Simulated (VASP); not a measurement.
A run of VASP 6.6.1 is set up as follows.

File INCAR:

```
PREC = Accurate
ENCUT = 580
EDIFF = 1E-7
ISMEAR = 0
SIGMA = 0.1
LREAL = False
LASPH = True
NELM = 100
ALGO = Normal
ISIF = 3
LWAVE = False
LCHARG = False
GGA = PS
IBRION = 2
NSW = 90
EDIFFG = -0.005
```

Contents of KPOINTS:

```
regular mesh
0
Gamma
  12 12 8
```

Contents of POSCAR:

```
SnAu
1.0
    4.3610265800      0.0000000000      0.0000000000
   -2.1805132900      3.7767598000      0.0000000000
    0.0000000000      0.0000000000      5.5940042400
Sn Au
2 2
Direct
    0.6666666700      0.3333333300      0.7500000000
    0.3333333300      0.6666666700      0.2500000000
    0.0000000000      0.0000000000      0.5000000000
    0.0000000000      0.0000000000      0.0000000000
```

Potentials or basis: VASP PAW PBE potentials, release 64 (Sn, Au).

Run with:

```sh
$ cat potpaw_PBE.64/Sn/POTCAR potpaw_PBE.64/Au/POTCAR > POTCAR
$ mpirun -np 1 vasp_std > vasp.out
```

Question: Estimate the space group after relaxing (to 0.05 Å).

Answer: P6_3/mmc (No. 194).

Question: Predict the relaxed volume.

Answer: 22.51 Å³/atom.

Question: Estimate the relaxed cell.

Answer: a = 4.329 Å, b = 4.329 Å, c = 5.547 Å, α = 90.00°, β = 90.00°, γ = 120.00°.

Question: Predict the band gap on the k mesh.

Answer: None (metal or under the smearing width).

Final structure:
```cif
data_structure
_symmetry_space_group_name_H-M 'P 1'
_symmetry_Int_Tables_number 1
_cell_length_a 4.3291
_cell_length_b 4.3291
_cell_length_c 5.5467
_cell_angle_alpha 90.000
_cell_angle_beta 90.000
_cell_angle_gamma 120.000
_cell_volume 90.02
loop_
_atom_site_label
_atom_site_type_symbol
_atom_site_fract_x
_atom_site_fract_y
_atom_site_fract_z
_atom_site_occupancy
Sn1 Sn 0.66667 0.33333 0.75000 1
Sn2 Sn 0.33333 0.66667 0.25000 1
Au1 Au 0.00000 0.00000 0.50000 1
Au2 Au 0.00000 0.00000 0.00000 1
```

Caveat: the PAW data sets were made with another functional, which shifts forces and pressure a little. Spin-orbit coupling is left out, which matters for the levels of Au.

Cost: the PBEsol cell relaxation behind this (4 atoms in its input) took 3.6 min of wall time on one MPI rank of Intel Xeon Platinum 8488C (Sapphire Rapids). The host was shared, so the time is rough.
